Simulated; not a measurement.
A 5-atom cell of BaZrSe3 (P1) from a materials database, relaxed with r2SCAN, was run under altered settings. All numbers are computed, without spin polarisation but where a row says otherwise.

```
Ba Zr Se
1.0
     5.23695   -0.00100   -0.00294
     0.00255    5.27670    0.01424
     0.00489    0.02446    5.28140
Ba Zr Se
1 1 3
Direct
  0.98709 0.98552 0.98140
  0.48600 0.48196 0.47918
  0.48953 0.99984 0.51314
  0.98789 0.51972 0.51820
  0.48948 0.51295 0.99808
```

The base run's other keys:
```yaml
kpoints:
  mp_grid: { grid: [2, 2, 2] }
hamiltonian:
  xc: hse06
scf:
  occupations: { method: fixed }
  n_extra_bands: 5
```

It takes 20 iterations with 2881 plane waves at 420 eV and 8 k points, and leaves a mean stress of +0.46 GPa. The gap over this mesh is 0.781 eV. It ran on 4 threads of Intel(R) Xeon(R) Processor @ 2.50GHz (Skylake/Cascade Lake), on a shared host.

Outcomes, with energy and stress as changes against the base:
```
                                  setting    outcome  ΔF (meV/atom)  Δ mean stress (GPa)  gap on the mesh (eV)  iterations  wall time
PBE hybrid, exx coeff 0.75, omega 0.3 1/Å  converged              –                 -1.5                 1.764          25       95 s
                       basis.ecutwfc: 750  converged           -0.7                  0.0                 0.781          20    2.4 min
```
A dash marks a value that wasn't obtained or can't be compared. Stress is positive in compression. The base took 75 s. The base's mesh is coarse for a hybrid, so its own values aren't converged.

- PBE hybrid, exx coeff 0.75, omega 0.3 1/Å. That is 75 % exact exchange, screened with ω = 0.3 1/Å, against HSE06's 25 % screened at 0.208 1/Å. The mean stress moves by -1.5 GPa and the gap on the mesh by +0.983 eV (to 1.764). Totals of different functionals aren't comparable.

Within 1 meV an atom, 0.1 GPa and 0.005 eV of the base stay: basis.ecutwfc: 750.

The runs are scalar-relativistic, without spin-orbit coupling.

The stress of a hybrid is loosely converged in these runs.

The meshes of the hybrids are coarse, so their gaps aren't converged to the digits shown.
